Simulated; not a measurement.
The system is MoSe2.

```xyz
6
Lattice="3.2880 0.0000 0.0000 -1.6440 2.8475 0.0000 0.0000 0.0000 12.9000" Properties=species:S:1:pos:R:3 pbc="T T T"
Mo    1.6440    0.9492    9.6750
Mo    0.0000    1.8983    3.2250
Se    1.6440    0.9492    4.8375
Se    0.0000    1.8983   11.2875
Se    1.6440    0.9492    1.6125
Se    0.0000    1.8983    8.0625
```

- Program: an electronic-structure code
- Task: relaxation of cell and atoms
- Functional: RPBE
- Dispersion: D3(BJ)
- Potentials or basis: built-in PAW
- Cutoff: 420 eV (not typed: the program's choice for these potentials)
- k mesh: 9 × 9 × 2
- Occupations: fermi-dirac, width 0.05 eV
- Spin: no spin polarisation

At the start: volume 20.13 Å³/atom.

**Question.** Where does the relaxation end?

**Answer.** It ends after 8 steps and the volume is 15.80 Å³/atom (-21.5 %); space group P6_3/mmc (No. 194, to 0.05 Å).

Step by step:
```tsv
step	energy change (eV)	largest force (eV/Å)	volume (Å³)
1	0.0000	0.5060	120.78
2	-0.9593	0.3061	108.56
3	-1.3967	0.3284	98.00
4	-1.4717	0.1810	93.01
5	-1.4903	0.1186	95.18
6	-1.4930	0.0012	94.76
7	-1.4930	0.0001	94.79
8	-1.4885	0.0001	94.79
```

Final structure:
```
Mo Se
1.0
     3.05194    0.00000    0.00000
    -1.52597    2.64305    0.00000
     0.00000    0.00000   11.75090
Mo Se
2 4
Direct
  0.66667 0.33333 0.75000
  0.33333 0.66667 0.25000
  0.66667 0.33333 0.39582
  0.33333 0.66667 0.89582
  0.66667 0.33333 0.10418
  0.33333 0.66667 0.60418
```

Caveat: the volume moved by over 15 %; the plane-wave basis is chosen anew once the cell has moved, so the energies of steps on either side of that aren't comparable; the volume moved by -22 % from the deposited cell, more than functionals usually miss; the PAW data sets come from PBE, with cores solved anew for the run's functional, which leaves a small shift of forces and pressure.

Timing: the RPBE+D3(BJ) cell relaxation behind this (6 atoms in its input) needed 23 s on 2 threads of AMD EPYC 7B13 (Zen 3), with a peak memory of 0.57 GiB. Launch command: `dft run input.yaml --threads 2 --pin off --max-ram 5120MiB --backend cpu --events-out ev --progress --plain --runs-dir out`. The host was shared with other jobs. The program was a development build.
